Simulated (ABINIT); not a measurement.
Crystal: InTe.

```xyz
2
Lattice="0.0000 3.0800 3.0800 3.0800 0.0000 3.0800 3.0800 3.0800 0.0000" Properties=species:S:1:pos:R:3 pbc="T T T"
Te    3.0800    3.0800    3.0800
In    0.0000    0.0000    0.0000
```

Base run:

| Quantity | Value |
| --- | --- |
| Program | ABINIT 10.8.3 (patched build) |
| Functional | WC |
| Potentials or basis | JTH PAW PBE v2.0 |
| Cutoff | 707 eV |
| k mesh | 8 × 8 × 8 |
| Occupations | fermi-dirac, width 0.05 eV |
| Spin | no spin polarisation |

Its results: band gap on the k mesh none (metal or under the smearing width); pressure 0.0 GPa.

**Question.** After a change of settings the same cell gave: band gap on the k mesh none (metal or under the smearing width); pressure 6.8 GPa. Which change was it?
A. functional from WC to PBEsol
B. functional from WC to revPBE
C. functional from WC to BLYP
D. functional from WC to RPBE

**Answer.** C.

BLYP binds less tightly than WC, so the same cell stands under more pressure.

Caveats: the PAW data sets were made with another functional, which shifts forces and pressure a little.

Runs at the PBE level aren't shown here.

Timing: 8 timed runs behind this (inputs of 2 atoms) took 22 to 33 s of wall time each (median 26 s), on one thread of Intel Xeon 6975P-C (Granite Rapids). Of these: WC single point, 23 s; revPBE single point, 32 s. The times give a sense of scale, and aren't a controlled comparison. The hosts were shared, so the times are rough.
